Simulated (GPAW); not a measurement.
Input of a GPAW 26.7.0 run:

run.py

```python
from ase.dft.bandgap import bandgap
from ase.io import read, write
from ase.units import GPa
from gpaw import GPAW, PW

atoms = read('POSCAR')

calc = GPAW(mode=PW(800),
            xc='RPBE',
            kpts={'size': (10, 10, 10), 'gamma': True},
            occupations={'name': 'methfessel-paxton', 'order': 0, 'width': 0.1},
            nbands=20,
            convergence={'density': 1e-05, 'energy': 1e-05},
            maxiter=150,
            txt='gpaw.txt')
atoms.calc = calc
energy = atoms.get_potential_energy()
forces = atoms.get_forces()
stress = atoms.get_stress()
calc.write('gs.gpw')
write('result.traj', atoms)
print(f'Energy: {energy:.6f} eV')
print('Forces (eV/A):')
print(forces.round(4))
print('Stress (GPa):', (stress / GPa).round(3))
print('Fermi level:', round(calc.get_fermi_level(), 4), 'eV')
print(f'Gap: {bandgap(calc)[0]:.4f} eV, direct: {bandgap(calc, direct=True)[0]:.4f} eV')
```

Contents of POSCAR:

```
SrN2
1.0
    4.1416485000      0.0000000000      0.0000000000
    0.6348251026      4.0927068532      0.0000000000
   -2.3882368017     -2.0463534270      2.6948125962
Sr N
1 2
Direct
    0.0000000000      0.0000000000      0.0000000000
    0.4007078600      0.4007078600      0.0000000000
    0.5992921400      0.5992921400      0.0000000000
```

Potentials or basis: the program's PAW data sets (release 1.2.1) made for this functional, pw.

Run with:

```console
$ OMP_NUM_THREADS=1 python run.py
```

Problem. What does it give for the band gap on the k mesh?

Solution. None (metal or under the smearing width).

Problem. Estimate the pressure.

Solution. 4.3 GPa.

Stress tensor (GPa, compression positive):
```
4.49 0.38 0.00
0.38 4.37 0.00
0.00 0.00 4.04
```

Timing: the RPBE single point behind this (3 atoms in its input) needed 1.8 min on one thread of Arm Neoverse V1. The host was shared with other jobs.
